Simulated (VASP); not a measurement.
Crystal: HfCo.

```
CELL_PARAMETERS angstrom
1.58300 -4.69880 0.00000
1.58300 4.69880 0.00000
0.00000 0.00000 4.18000
ATOMIC_POSITIONS crystal
Hf 0.14052 0.85948 0.25000
Hf 0.85948 0.14052 0.75000
Co 0.41517 0.58483 0.25000
Co 0.58483 0.41517 0.75000
```

The cell comes from a database or a generator and needn't be the stable form of this composition.

Base run:

| Property | Result |
| --- | --- |
| Program | VASP 6.6.1 |
| Functional | LDA |
| Potentials or basis | VASP PAW LDA potentials, release 64 (Hf_pv, Co) |
| Cutoff | 520 eV |
| k mesh | 7 × 7 × 5 |
| Occupations | fermi-dirac, width 0.05 eV |
| Spin | collinear spin, antiferromagnetic start |
| Starting moments | [0.0, 0.0, 2.0, -2.0] μB |
| Hubbard terms | Co d U = 4 eV, Hf d U = 4 eV |

Its results: band gap on the k mesh none (metal or under the smearing width); pressure 1.1 GPa; net moment 0.00 μB per cell; site moments Hf +0.06, -0.06; Co +0.88, -0.88 μB; largest force 0.112 eV/Å.

Q: The run is repeated on the same cell with these changes: hubbard terms from Co d U = 4 eV, Hf d U = 4 eV to Co d U = 8 eV, Hf d U = 8 eV. What comes out?

A: Band gap on the k mesh none (metal or under the smearing width); pressure 24.1 GPa; net moment 0.00 μB per cell; site moments Hf +0.06, -0.06; Co +1.68, -1.68 μB; largest force 0.422 eV/Å.

Caveats: the U is typed as a test and isn't derived for this compound.

Not every run made on this cell is shown here.

Cost: of two timed runs behind this (LDA+U single point; inputs of 4 atoms), the shorter took 3.6 min of wall time and the longer 4.5 min, on one MPI rank of AMD EPYC 9R45 (Zen 5). Launch command: `mpirun -np 1 vasp_std > vasp.out`. The hosts were shared with other jobs, which can slow a run.
